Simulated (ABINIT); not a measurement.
## YbS: single point with revPBE

YbS:

```
CELL_PARAMETERS angstrom
0.00000 2.80014 2.80014
2.80014 0.00000 2.80014
2.80014 2.80014 0.00000
ATOMIC_POSITIONS crystal
Yb 0.50000 0.50000 0.50000
S 0.00000 0.00000 0.00000
```

The cell isn't the ideal one: cell squeezed.

- Program: ABINIT 10.8.3 (patched build)
- Task: single point
- Functional: revPBE
- Potentials or basis: JTH PAW PBE v2.0
- Cutoff: 408 eV
- k mesh: 6 × 6 × 6
- Occupations: fermi-dirac, width 0.05 eV
- Spin: collinear spin, ferromagnetic start
- Starting moments: [1.0, 0.0] μB
- Fine-grid cutoff: 816.342 eV

```json
{
  "Band gap on the k mesh": "none (metal or under the smearing width)",
  "Net moment": "0.00 μB per cell",
  "Valence electrons inside the program's atomic spheres": "Yb 21.86; S 3.66"
}
```

Levels at points of the mesh, in eV from the Fermi level:
Spin up:
| k point | band 12 | band 13 | band 14 | band 15 | band 16 | band 17 | band 18 | band 19 |
| --- | --- | --- | --- | --- | --- | --- | --- | --- |
| (0.00, 0.00, 0.00) | -0.27 | 0.01 | 0.01 | 0.01 | 1.23 | 1.50 | 1.50 | 1.50 |
| (0.50, 0.00, 0.00) | -0.33 | -0.33 | -0.28 | -0.27 | 3.11 | 4.24 | 4.75 | 4.75 |
| (0.50, 0.50, 0.00) | -0.33 | -0.33 | -0.28 | -0.14 | -0.14 | 2.84 | 3.78 | 5.84 |
Spin down:
```csv
k point,band 11,band 12,band 13,band 14,band 15,band 16,band 17,band 18,band 19,band 20
"(0.00, 0.00, 0.00)",-0.27,-0.27,0.01,0.01,0.01,1.23,1.50,1.50,1.50,2.44
"(0.50, 0.00, 0.00)",-0.38,-0.33,-0.33,-0.28,-0.27,3.11,4.24,4.75,4.75,6.92
"(0.50, 0.50, 0.00)",-0.35,-0.33,-0.33,-0.28,-0.14,-0.14,2.84,3.78,5.84,5.96
```

It took 78 s on 1 thread of Arm Neoverse V1 (shared host), peak memory 0.15 GiB.

Caveat: small starting moments can end in a higher magnetic state in this program; spin-orbit coupling is left out, which moves the levels of the heavy elements; without U or exact exchange the f levels are misplaced, which can close gaps and shift moments and volumes. The state reached can hang on the start; a lower one may exist.
